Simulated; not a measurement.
A (100) slab of SrHg (Pm-3m (No. 221)), 6 planes, outer planes Hg (top) and Sr (bottom), with 6 atoms (Sr3Hg3) in a surface cell of A = 16.128 Å², as cut from the bulk:

```
CELL_PARAMETERS angstrom
4.01591 0.00000 0.00000
0.00000 4.01591 0.00000
0.00000 0.00000 25.03977
ATOMIC_POSITIONS crystal
Sr 0.50000 0.50000 0.29952
Hg 0.00000 0.00000 0.37971
Sr 0.50000 0.50000 0.45990
Hg 0.00000 0.00000 0.54010
Sr 0.50000 0.50000 0.62029
Hg 0.00000 0.00000 0.70048
```

The calculation used DFT PBE, scalar-relativistic, plane waves, PAW. Settings: cutoff 420 eV, Γ-centred mesh 9×9×1 on the computed 6-atom cell, Gaussian smearing of 0.10 eV; no spin polarisation. A dipole correction removes the field between periodic images along c.

Against the same 6 atoms in the bulk, the slab as cut lies 1.237 eV higher and the relaxed slab 1.218 eV higher.

(1) Work out the surface energy before and after relaxation.

(2) What is the ideal work of this cut, per area?

Answers

(1) The slab has two faces, so γ = (E_slab − N·E_bulk)/(2A), the mean of both. As cut: 1.237/(2 × 16.128) = 0.0383 eV/Å², and 1 eV/Å² = 16.02 J/m², so γ = 0.61 J/m². Relaxed: 1.218/(2 × 16.128) = 0.0378 eV/Å² = 0.60 J/m². Relaxation recovers 1.5 % of the cost of cutting.

(2) Griffith's ideal work is 2γ: 1.23 J/m² if the new faces stay rigid, 1.21 J/m² if they relax. One thickness was run, 6 planes, so γ can still shift with it.

Wall-clock times, where recorded: PBE cell relaxation (2 atoms), 8.6 s on 2 threads of Arm Neoverse V1; PBE single point (2 runs, 2 to 6 atoms), 4.3 to 83 s each on one thread of Arm Neoverse N1; PBE relaxation (6 atoms), 5 min on one thread of Arm Neoverse N1. Each time covers all that its run computed. The hosts were shared, and the program was a development build.
